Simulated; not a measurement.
# TiPt (Pm-3m): settings compared

Aim: see how the results for TiPt move with the level of theory and the settings. Levels: RPBE, PBEsol+D4, RPBE+D3(BJ), RPBE+D4. Tasks: relaxation of cell and atoms.

All numbers are computed with an electronic-structure code; they aren't measurements. Logs are shortened: lines on timing, memory, paths and dates and some standing lists are left out, and cuts for length are marked.

## Step 1: The structure

The structure is cubic, space group Pm-3m (No. 221). Conventional cell: a = 3.192 Å, b = 3.192 Å, c = 3.192 Å, α = 90.00°, β = 90.00°, γ = 90.00°. Pt (site symmetry m-3m) has 8 Ti at 2.76 Å as nearest neighbours. Ti (site symmetry m-3m) has 8 Pt at 2.76 Å as nearest neighbours.

## Step 2: Relaxation of cell and atoms, RPBE

input.yaml

```yaml
crystal:
  lattice:
    - [3.192, 0.0, 0.0]
    - [0.0, 3.192, 0.0]
    - [0.0, 0.0, 3.192]
  atoms:
    - { symbol: Pt, position: [0.0, 0.0, 0.0] }
    - { symbol: Ti, position: [0.5, 0.5, 0.5] }
hamiltonian:
  xc: rpbe
  pseudopotentials: { kind: paw }
kpoints:
  mp_grid: { grid: [8, 8, 8] }
scf:
  occupations: { method: fermi_dirac, width: 0.05 }
output:
  forces: true
  stress: true
  eigenvalues: true
  write_density: true
  write_potential: true
  elf: true
  volumetric_format: npy
relax:
  f_tol: 0.01
  max_steps: 40
  cell: { stress_tol: 0.05 }
```

Potentials or basis: built-in PAW.

On the command line:

```console
> dft run input.yaml --threads 2 --pin off --max-ram 5632MiB --backend cpu --events-out ev --progress --plain --runs-dir out
```

The log of the run:

```text
Warning: RAYON_NUM_THREADS=2 ignored (pool sized by the plan → 2); use --threads N
Engine: dft, x86_64-unknown-linux-gnu
Pseudopotentials: kind: paw
Pseudopotential: Pt, paw, valence charge 18, recommended cutoff 420 eV (normal), Pt.paw
Pseudopotential: Ti, paw, valence charge 12, recommended cutoff 420 eV (normal), Ti.paw
Functional definition: RPBE
  parameter kappa = 0.804
  parameter beta = 0.06672455060314922
  exchange = rpbe_x(kappa = kappa, mu = beta*pi^2/3)
  correlation = pbe_c(beta = beta)
Crystal: 2 atoms, lattice volume = 32.523 Å³
Basis set: ecut = 420 eV, 619 PW (Γ), exchange–correlation on 48×48×48 points (8 copies of the dense FFT grid, shifted against one another)
Bands: 19, of which v1, the nominal top of the filled ones, is band 15 counted from 1 (14 counted from 0)
Symmetry: 48 space group operations
Space group: Pm-3m (ITA 221), of the structure as read, at distance tolerance 3.2e-5 Å
k-points: 35 of 512
Non-local potential: Pt, projectors of the file, l = 0: 3, l = 1: 2, l = 2: 2, l = 3: 1
Non-local potential: Ti, projectors of the file, l = 0: 3, l = 1: 2, l = 2: 3, l = 3: 1
PAW form: soft (Blöchl's): semilocal exchange-correlation on the pseudo side does not see the compensation charge
PAW frozen core: Pt, regenerated for the run's functional, and the local potential with it (the file was generated under x = pbe(κ = 0.804, μ = 0.2195149727645171), c = pbe(β = 0.06672455060314922))
PAW frozen core: Ti, regenerated for the run's functional, and the local potential with it (the file was generated under x = pbe(κ = 0.804, μ = 0.2195149727645171), c = pbe(β = 0.06672455060314922))
PAW one-centre angular grid: Pt, 590 points (default); XC on 64 Gauss nodes
PAW one-centre angular grid: Ti, 590 points (default); XC on 64 Gauss nodes
Initial density: superposition of atomic densities (neutral atoms: chi_scale 0, normalization atom), corrected by the library's trained network
Initial wavefunctions: pseudopotential atomic-orbital guess
Functional: x = rpbe, c = pbe(β = 0.06672455060314922)
SCF iter   1: F=—  HF=-15042.387495 eV  |F-HF|=—  |Δ(HF+E_count)|=         —  Δρ=5.01e-3  dr2=1.20e-2  ethr=1.77e-3  ⟨swp⟩=4.4  Hψ=2600  notcnv=0
preconditioner: auto → none  [metal: Δε(μ)=0.041 eV  Ē_g=4.867 eV  σ=0.050 eV  W_gap=0.20  n_scr=6 (ndim 8)  ℏωp=24.4 eV  f_vac=0.000  D(μ)=3.19/eV (n_scr^D=32)  sad-step TF]
SCF iter   2: F=—  HF=-15042.388032 eV  |F-HF|=—  |Δ(HF+E_count)|=   5.37e-4  Δρ=3.71e-3  dr2=7.75e-3  ethr=4.01e-5  ⟨swp⟩=1.2  Hψ=953  notcnv=0
SCF iter   3: F=—  HF=-15042.387280 eV  |F-HF|=—  |Δ(HF+E_count)|=   7.51e-4  Δρ=6.97e-4  dr2=7.72e-5  ethr=2.58e-5  ⟨swp⟩=1.9  Hψ=738  notcnv=0
SCF iter   4: F=—  HF=-15042.387270 eV  |F-HF|=—  |Δ(HF+E_count)|=   1.02e-5  Δρ=2.60e-4  dr2=2.18e-5  ethr=2.57e-7  ⟨swp⟩=2.0  Hψ=1127  notcnv=0
iter 5 did not close the SCF: its close was put off for the readings that it lacked (scf_convergence_deferred on its scf_iter line)
SCF iter   5: F=-15042.387265 eV  HF=-15042.387265 eV  |F-HF|=4.84e-8  |Δ(HF+E_count)|=   5.06e-6  Δρ=1.72e-5  dr2=3.62e-8  ethr=7.28e-8  ⟨swp⟩=2.4  Hψ=1040  notcnv=0
SCF iter   6: F=-15042.387265 eV  HF=-15042.387265 eV  |F-HF|=1.91e-10  |Δ(HF+E_count)|=   5.55e-8  Δρ=3.57e-6  dr2=1.97e-9  ethr=1.21e-10  ⟨swp⟩=4.7  Hψ=3614  notcnv=0
[... 42 lines left out ...]
SCF iter   7: F=-15042.388995 eV  HF=-15042.388995 eV  |F-HF|=1.82e-12  |Δ(HF+E_count)|=  1.82e-12  Δρ=4.43e-9  dr2=8.03e-16  ethr=1.00e-12  ⟨swp⟩=1.0  Hψ=665  notcnv=0
SCF iter   8: F=-15042.388995 eV  HF=-15042.388995 eV  |F-HF|=1.82e-12  |Δ(HF+E_count)|=  1.82e-12  Δρ=4.01e-10  dr2=2.71e-17  ethr=1.00e-12  ⟨swp⟩=2.0  Hψ=1624  notcnv=0
SCF 4 converged in 8 iterations: F = -15042.388995 eV  dr2 = 2.71e-17
relax step   4: F+E_penalty+E_count = -15042.38899472 eV  Δ(F+E_penalty+E_count) = -1.129e-4 eV  max|allowed force component| = 1.262e-29 eV/Å  Δτ_max = 0.0000 Å  P = -0.048 GPa  Ω = 32.856 Å³  stress off target by 4.82e-2 GPa  SCF on the basis re-selected at this cell (its energy is not comparable with the rows above)  (8 SCF iters)
basis re-selected at this cell: Δ(F+E_penalty+E_count) = -1.129e-4 eV, ΔP = -0.005 GPa vs the last step (what re-selecting the basis moved, of the pressure what is left beyond the Pulay correction that the steps carried, after the strain that the cell walked since its last selection, with what the two solves' SCF thresholds leave and, on support functions, any second-order correction that the steps lacked; it is no measure of the basis error at this ecutwfc). This SCF's stress stands 4.82e-2 GPa from its target on what of the cell is left free (relax.cell.stress_tol is 5.00e-2 GPa) and its largest allowed force component is 1.26e-29 eV/Å (relax.f_tol is 1.00e-2 eV/Å): within both
SCF converged after 8 iterations
Free energy (F): -15042.388995 eV
Harris-Foulkes:  -15042.388995 eV  (|F-HF|=1.82e-12)
Internal energy: -15042.361751 eV  (E = F + TS)
E sigma→0 (E₀):  -15042.375373 eV
Entropy (-TS):   -0.027244 eV (-13.622 meV/atom)
Fermi energy:    18.232440 eV
--- Per-component energies (eV) ---
  E_band       = -336.438169
  E_kinetic    = 909.056354
  E_local      = -2458.779746  (includes V_loc(G=0)·N_el)
  E_nonlocal   = 204.117637
  E_hartree    = 946.294113
  E_xc         = -360.468108
  E_vxc        = -425.650280  (∫ρ·V_xc dr)
  E_paw        = -10518.781562  (= ΣΔE_a)
  E_vpaw       = -457.770689  (= ΣTr[D̂ρ^β])
  E_aug_tail   = 0.000328  (compensation charges beyond the density's cutoff)
  E_ewald      = -3763.711176
  E_core_change = -0.089591  (= ΣΔE_core)
  E_smearing   = -0.027244  (= −TS)
  E_closure    = 0.000000  (closes the sum)
  Σ components = -15042.388995   (vs F -15042.388995, Δ=0.00e0)
--- Forces (eV/Å), atoms counted from 1 ---
  atom   1  Pt     0.00000000     0.00000000    -0.00000000
  atom   2  Ti     0.00000000     0.00000000     0.00000000
  max |Σ_I F_I| component: 2.52e-29 eV/Å
--- Stress (GPa, compression-positive) ---
       -0.048169       0.000000       0.000000
        0.000000      -0.048169       0.000000
        0.000000       0.000000      -0.048169
  P = ⅓ Tr σ = -0.0482 GPa (-0.482 kbar)
--- Band table (eV; the first three rows and the last of 35) ---
  k-point 0: bands = ["-80.4782", "-39.5543", "-34.6953", "-34.6953", "-34.6953", "-15.6458", "-15.6458", "-15.6458", "9.7057", "12.7602", "12.7602", "15.3101", "15.3101", "15.3101", "18.8672", "18.8672", "20.3857", "20.3857", "20.3857"]
  k-point 1: bands = ["-80.4780", "-39.5530", "-34.7015", "-34.6947", "-34.6947", "-15.6683", "-15.6449", "-15.6449", "9.9941", "12.8722", "12.9421", "15.2480", "15.2480", "15.3777", "18.6627", "18.9297", "19.9642", "19.9642", "20.2738"]
  k-point 2: bands = ["-80.4776", "-39.5499", "-34.7162", "-34.6932", "-34.6932", "-15.7221", "-15.6428", "-15.6428", "10.7864", "13.1758", "13.4262", "15.1033", "15.1033", "15.5534", "18.1397", "18.9480", "19.2005", "19.2005", "19.9925"]
  k-point 34: bands = ["-80.4747", "-39.5178", "-34.7340", "-34.7340", "-34.7340", "-15.7642", "-15.7642", "-15.7642", "13.5918", "13.5918", "13.5918", "16.3436", "16.3436", "16.3436", "16.8196", "16.8196", "20.3981", "20.3981", "22.0808"]
--- Relaxed structure (3 steps of the walk, 2 accepted, 1 SCFs on fresh bases) ---
  F+E_penalty+E_count = -15042.38899472 eV   max|allowed force component| = 1.262e-29 eV/Å   (the final SCF, on the basis selected at the relaxed cell)
  cell:  # Å, volume = 32.8556 Å³
    - [3.202850027364798, 6.620384183831123e-35, -1.6049416203226964e-34]
    - [-6.219148778750448e-35, 3.202850027364798, 8.024708101613482e-36]
    - [-3.209883240645393e-35, 8.024708101613482e-36, 3.202850027364798]
  atoms:
    - { symbol: Pt, position: [7.31672130495414e-47, 1.4290471298738554e-47, 1.3718852446789013e-47] }
    - { symbol: Ti, position: [0.49999999999999994, 0.49999999999999994, 0.49999999999999994] }
```

rho_z.tsv:

```text
# z_ang	rho[e/angstrom^3]
# format = dft-planar-average/11
# lattice	3.202850027	0.000000000	-0.000000000
# lattice	-0.000000000	3.202850027	0.000000000
# lattice	-0.000000000	0.000000000	3.202850027
# sites	2
# site	78	0.000000000	0.000000000	0.000000000
# site	22	1.601425014	1.601425014	1.601425014
0.000000	1.587940e0
0.133452	1.522827e0
0.266904	1.343040e0
0.400356	1.089189e0
0.533808	8.194172e-1
0.667260	5.942217e-1
[... 16 lines left out ...]
2.935946	1.343040e0
3.069398	1.522827e0
```

v_z.tsv:

```text
# z_ang	v_es[eV]	v_tot[eV]
# format = dft-planar-average/11
# xc	rpbe
# density_cutoff_ev	1680
# datasets	Pt=:simpson_from_first_knot:soft:shift=325097	Ti=:simpson_from_first_knot:soft:shift=484770
# lattice	3.202850027	0.000000000	-0.000000000
# lattice	-0.000000000	3.202850027	0.000000000
# lattice	-0.000000000	0.000000000	3.202850027
# sites	2
# site	78	0.000000000	0.000000000	0.000000000
# site	22	1.601425014	1.601425014	1.601425014
0.000000	2.991884e0	-1.127062e1
0.133452	3.401835e0	-1.074103e1
0.266904	4.584539e0	-9.222932e0
0.400356	6.373979e0	-6.866570e0
0.533808	8.506301e0	-3.988331e0
0.667260	1.048449e1	-1.340938e0
[... 16 lines left out ...]
2.935946	4.584539e0	-9.222932e0
3.069398	3.401835e0	-1.074103e1
```

It took 7.8 s on 2 threads of Intel Xeon at 2.50GHz (Skylake/Cascade Lake), shared host; peak memory 0.36 GiB.

Results:

```
Free energy                            : -15042.3890 eV
Relaxed volume                         : 16.43 Å³/atom
Relaxed cell                           : a = 3.203 Å, b = 3.203 Å, c = 3.203 Å, α = 90.00°, β = 90.00°, γ = 90.00°
Space group after relaxing (to 0.05 Å) : Pm-3m (No. 221)
Energy gained by relaxing              : 0.9 meV/atom
Ionic steps                            : 3
Pressure after relaxing                : 0.0 GPa
Band gap on the k mesh                 : none (metal or under the smearing width)
```

Step by step:
```csv
step,energy change (eV),largest force (eV/Å),volume (Å³)
1,0.0000,0.0000,32.52
2,-0.0016,0.0000,32.86
3,-0.0017,0.0000,32.86
```

Final structure:
```
CELL_PARAMETERS angstrom
3.20285 0.00000 0.00000
0.00000 3.20285 0.00000
0.00000 0.00000 3.20285
ATOMIC_POSITIONS crystal
Pt 0.00000 0.00000 0.00000
Ti 0.50000 0.50000 0.50000
```

Caveat: the plane-wave basis is chosen anew once the cell has moved, so the energies of steps on either side of that aren't comparable; the PAW data sets come from PBE, with cores solved anew for the run's functional, which leaves a small shift of forces and pressure. RPBE and its kin give volumes clearly too large for solids.

[end of part 1 of 2]
